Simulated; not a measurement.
# TaRu: further runs on the relaxed cell

The task here is to estimate one member of a computed series from the others.

Method: DFT PBEsol, scalar-relativistic, plane waves, PAW.

2 further runs of the same task are left out: 2 set aside as unsound or not needed.

**The structure to begin with**

The structure is cubic, space group Pm-3m (No. 221). The conventional cell has a = 3.140 Å, b = 3.140 Å, c = 3.140 Å, α = 90.00°, β = 90.00°, γ = 90.00°. Ta (site symmetry m-3m) is surrounded by 8 Ru at 2.72 Å. Ru (site symmetry m-3m) has 8 Ta at 2.72 Å in its first shell of neighbours.

Structure file:

```
CELL_PARAMETERS angstrom
3.13981 0.00000 0.00000
0.00000 3.13981 0.00000
0.00000 0.00000 3.13981
ATOMIC_POSITIONS crystal
Ta 0.50000 0.50000 0.50000
Ru 0.00000 0.00000 0.00000
```

This cell was relaxed beforehand with the same method: volume 15.48 Å³/atom, gap on the mesh none (metal).

Set-up of the first run:

File input.yaml:

```yaml
crystal:
  lattice:
    - [3.1398067934, 0.0, 0.0]
    - [0.0, 3.1398067934, 0.0]
    - [0.0, 0.0, 3.1398067934]
  atoms:
    - { symbol: Ta, position: [0.5, 0.5, 0.5] }
    - { symbol: Ru, position: [0.0, 0.0, 0.0] }
basis:
  ecutwfc: 420
kpoints:
  mp_grid: { grid: [14, 14, 14] }
  band_path:
    path:
      - [[0.0, 0.0, 0.0], [0.0, 0.5, 0.0], [0.5, 0.5, 0.0], [0.0, 0.0, 0.0], [0.5, 0.5, 0.5], [0.0, 0.5, 0.0]]
      - [[0.5, 0.5, 0.5], [0.5, 0.5, 0.0]]
    npoints: 14
hamiltonian:
  xc: pbesol
scf:
  occupations: { method: gaussian, width: 0.1 }
  n_extra_bands: 6
output:
  forces: true
  stress: true
  eigenvalues: true
  populations: true
  dos: { projected: true, de: 0.02, nscf_kmesh: { grid: [21, 21, 21] } }
  bader: true
  write_density: true
  write_potential: true
  elf: true
  volumetric_format: npy
```

Command:

```console
dft run input.yaml --threads 1 --pin off --max-ram 2560MiB --backend cpu --events-out ev --progress --plain --runs-dir out
```

Among the steps run: Bands, states and charges; Point at V/V0 = 0.97; The cell scaled to 1.03 of its volume; The cell scaled to 0.94 of its volume; Volume × 1.06.

One table of the session follows, with a row left open; its other results are not shown here.

It belongs to the step «Energy against volume». 

```
volume (Å³/atom)  energy above the lowest point (meV/atom)  pressure (GPa)
          14.548                                      52.1           19.07
          15.012                                      12.3            8.79
          15.477                                       0.0            0.00
          15.941                                         ?               ?
          16.405                                      42.8          -13.96
```

Estimate the missing values for volume (Å³/atom) = 15.941.

Worked estimate for «energy above the lowest point (meV/atom)». A straight line through the neighbours (15.477, 0.0) and (16.405, 42.8) gives 0.0 + (42.8 − 0.0) × (15.941 − 15.477) / (16.405 − 15.477) = 21.4; a parabola fitted to 3 rows on both sides gives 10.2.

The run gave: energy above the lowest point (meV/atom): 11.3; pressure (GPa): -7.53. In «energy above the lowest point (meV/atom)» the line misses by +10.1 and the parabola by -1.1.

Wall times with 2 atoms in the input, where recorded: PBEsol single point (5 runs), 1.8 to 19 s each; PBEsol cell relaxation, 7.7 s. They ran on one thread of Intel Xeon 6975P-C (Granite Rapids). Each time covers all that its run computed. The hosts were shared, so the times are rough. The program was a development build.
